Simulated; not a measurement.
Input file:

```yaml
crystal:
  lattice:
    - [4.120970441, 0.0, 0.0]
    - [-2.0604852205, 3.5688650901, 0.0]
    - [0.0, 0.0, 6.7711821141]
  atoms:
    - { symbol: Al, position: [0.3333333333, 0.6666666667, 0.0006908805] }
    - { symbol: Al, position: [0.6666666667, 0.3333333333, 0.5006908805] }
    - { symbol: As, position: [0.3333333333, 0.6666666667, 0.3753091195] }
    - { symbol: As, position: [0.6666666667, 0.3333333333, 0.8753091195] }
basis:
  ecutwfc: 420
kpoints:
  mp_grid: { grid: [9, 9, 4] }
hamiltonian:
  xc: pbe
scf:
  occupations: { method: gaussian, width: 0.02 }
output:
  forces: true
  stress: true
  eigenvalues: true
relax:
  adjacent_minimum: "off"
  f_tol: 0.01
  max_steps: 30
  cell: { stress_tol: 0.1, fix: [volume] }
```

Launched with
```bash
dft run input.yaml --threads 1 --pin off --max-ram 2560MiB --backend cpu --events-out ev --progress --plain --runs-dir out
```

All numbers below come from DFT PBE, scalar-relativistic, plane waves, PAW.

From the run's log, abridged (iterations and final results):

```
SCF iter   1: F=—  HF=-10789.147307 eV  |F-HF|=—  |Δ(HF+E_count)|=         —  Δρ=1.60e-3  dr2=4.72e-3  ethr=1.77e-3  ⟨swp⟩=6.2  Hψ=3909  notcnv=0
SCF iter   2: F=—  HF=-10789.145894 eV  |F-HF|=—  |Δ(HF+E_count)|=   1.41e-3  Δρ=8.43e-4  dr2=1.35e-3  ethr=1.31e-5  ⟨swp⟩=2.0  Hψ=1329  notcnv=0
SCF iter   3: F=—  HF=-10789.145821 eV  |F-HF|=—  |Δ(HF+E_count)|=   7.30e-5  Δρ=2.05e-4  dr2=6.01e-5  ethr=3.75e-6  ⟨swp⟩=3.0  Hψ=1584  notcnv=0
SCF iter   4: F=—  HF=-10789.145792 eV  |F-HF|=—  |Δ(HF+E_count)|=   2.82e-5  Δρ=1.04e-4  dr2=2.20e-5  ethr=1.67e-7  ⟨swp⟩=2.0  Hψ=1440  notcnv=0
SCF iter   5: F=—  HF=-10789.145886 eV  |F-HF|=—  |Δ(HF+E_count)|=   9.32e-5  Δρ=3.79e-5  dr2=2.87e-6  ethr=6.10e-8  ⟨swp⟩=2.0  Hψ=1003  notcnv=0
SCF iter   6: F=-10789.145888 eV  HF=-10789.145888 eV  |F-HF|=2.28e-7  |Δ(HF+E_count)|=   2.34e-6  Δρ=8.40e-6  dr2=8.90e-8  ethr=2.78e-10  ⟨swp⟩=3.1  Hψ=3341  notcnv=0
SCF 1 converged in 6 iterations: F = -10789.145888 eV  dr2 = 8.90e-8
relax step   1: F+E_penalty+E_count = -10789.14588814 eV  Δ(F+E_penalty+E_count) = +0.000e0 eV  max|allowed force component| = 8.417e-3 eV/Å  Δτ_max = 0.0000 Å  P = -3.433 GPa  Ω = 99.585 Å³  fix = [volume]  reactions: volume -3.433 GPa (6 SCF iters, dr2 threshold 1.00e-7 eV, accepted)
Initial density: handed on by an earlier stage of this run
Initial wavefunctions: pseudopotential atomic-orbital guess (no wavefunctions were taken with the density)
SCF iter   1: F=—  HF=-10789.145804 eV  |F-HF|=—  |Δ(HF+E_count)|=         —  Δρ=8.72e-6  dr2=8.63e-8  ethr=4.04e-8  ⟨swp⟩=3.0  Hψ=5910  notcnv=0
SCF iter   2: F=—  HF=-10789.145888 eV  |F-HF|=—  |Δ(HF+E_count)|=   8.45e-5  Δρ=5.78e-6  dr2=4.93e-8  ethr=2.40e-10  ⟨swp⟩=2.5  Hψ=1319  notcnv=0
SCF iter   3: F=—  HF=-10789.145888 eV  |F-HF|=—  |Δ(HF+E_count)|=   1.32e-7  Δρ=2.13e-6  dr2=8.28e-9  ethr=1.37e-10  ⟨swp⟩=2.0  Hψ=1080  notcnv=0
SCF iter   4: F=—  HF=-10789.145888 eV  |F-HF|=—  |Δ(HF+E_count)|=   1.16e-8  Δρ=1.08e-6  dr2=1.30e-9  ethr=2.30e-11  ⟨swp⟩=2.0  Hψ=1440  notcnv=0
SCF iter   5: F=—  HF=-10789.145888 eV  |F-HF|=—  |Δ(HF+E_count)|=  3.18e-10  Δρ=5.46e-7  dr2=3.66e-10  ethr=3.60e-12  ⟨swp⟩=2.0  Hψ=1359  notcnv=0
SCF iter   6: F=-10789.145888 eV  HF=-10789.145888 eV  |F-HF|=7.28e-12  |Δ(HF+E_count)|=  5.28e-11  Δρ=1.14e-7  dr2=1.57e-11  ethr=1.00e-12  ⟨swp⟩=4.0  Hψ=2520  notcnv=0
SCF 2 converged in 6 iterations: F = -10789.145888 eV  dr2 = 1.57e-11
SCF converged after 6 iterations
Free energy (F): -10789.145888 eV
Harris-Foulkes:  -10789.145888 eV  (|F-HF|=7.28e-12)
Internal energy: -10789.145888 eV  (E = F + TS)
E sigma→0 (E₀):  -10789.145888 eV
Fermi energy:    6.149192 eV
--- Per-component energies (eV) ---
  E_band       = -564.586026
  E_kinetic    = 248.461825
  E_local      = -4373.693537  (includes V_loc(G=0)·N_el)
  E_nonlocal   = -1320.428518
  E_hartree    = 2319.884039
  E_xc         = -235.831934
  E_vxc        = -213.764491  (∫ρ·V_xc dr)
  E_paw        = -4605.954119  (= ΣΔE_a)
  E_vpaw       = 455.070593  (= ΣTr[D̂ρ^β])
  E_aug_tail   = 0.000014  (compensation charges beyond the density's cutoff)
  E_ewald      = -2821.583658
  E_smearing   =  0.000000  (= −TS)
--- Forces (eV/Å), atoms counted from 1 ---
  atom   1  Al     0.00000000     0.00000000    -0.00841641
  atom   2  Al     0.00000000     0.00000000    -0.00841641
  atom   3  As     0.00000000     0.00000000     0.00841770
  atom   4  As     0.00000000     0.00000000     0.00841770
--- Stress (GPa, compression-positive) ---
       -3.431728       0.000000       0.000000
        0.000000      -3.431728       0.000000
        0.000000       0.000000      -3.435296
  P = ⅓ Tr σ = -3.4329 GPa (-34.329 kbar)
--- Band table (eV; the first three rows and the last of 36) ---
  k-point 0: bands = ["-28.9909", "-28.9907", "-28.9889", "-28.9889", "-28.9885", "-28.9885", "-28.9818", "-28.9818", "-28.9814", "-28.9814", "-5.9889", "-4.7783", "0.2106", "4.5870", "4.5870", "5.3647", "5.4758", "5.4758", "6.8224", "6.9898", "9.3523", "9.3523"]
  k-point 1: bands = ["-28.9909", "-28.9907", "-28.9888", "-28.9888", "-28.9886", "-28.9886", "-28.9817", "-28.9817", "-28.9814", "-28.9814", "-5.8541", "-5.0186", "0.7621", "3.9300", "4.6957", "4.6957", "5.3182", "5.3182", "7.1806", "7.8544", "9.4980", "9.4980"]
  k-point 2: bands = ["-28.9908", "-28.9908", "-28.9887", "-28.9887", "-28.9887", "-28.9887", "-28.9816", "-28.9816", "-28.9816", "-28.9816", "-5.4844", "-5.4844", "2.1389", "2.1389", "4.9833", "4.9833", "4.9833", "4.9833", "7.6826", "7.6826", "9.9257", "9.9257"]
  k-point 35: bands = ["-28.9903", "-28.9903", "-28.9886", "-28.9886", "-28.9884", "-28.9884", "-28.9814", "-28.9814", "-28.9814", "-28.9814", "-4.4084", "-4.4084", "0.3994", "0.3994", "2.4000", "2.4000", "4.2690", "4.2690", "8.0411", "8.0411", "10.0691", "10.0691"]
--- Relaxed structure (1 steps of the walk, 1 accepted, 1 SCFs on fresh bases) ---
  F+E_penalty+E_count = -10789.14588819 eV   max|allowed force component| = 8.417e-3 eV/Å   (the final SCF, on the basis selected at the relaxed cell)
  cell:  # Å, volume = 99.5850 Å³
    - [4.12097044, 0.0, 0.0]
    - [-2.06048522, 3.56886509, 0.0]
    - [0.0, 0.0, 6.7711821141]
  atoms:
    - { symbol: Al, position: [0.33333333, 0.66666666, 0.0006908805] }
    - { symbol: Al, position: [0.66666666, 0.33333333, 0.5006908805] }
    - { symbol: As, position: [0.33333333, 0.66666666, 0.3753091195] }
    - { symbol: As, position: [0.66666666, 0.33333333, 0.8753091195] }
```

The relaxation met its thresholds.

Time: 12 s on 1 thread of Arm Neoverse V2, on a shared host, peak memory 0.35 GiB.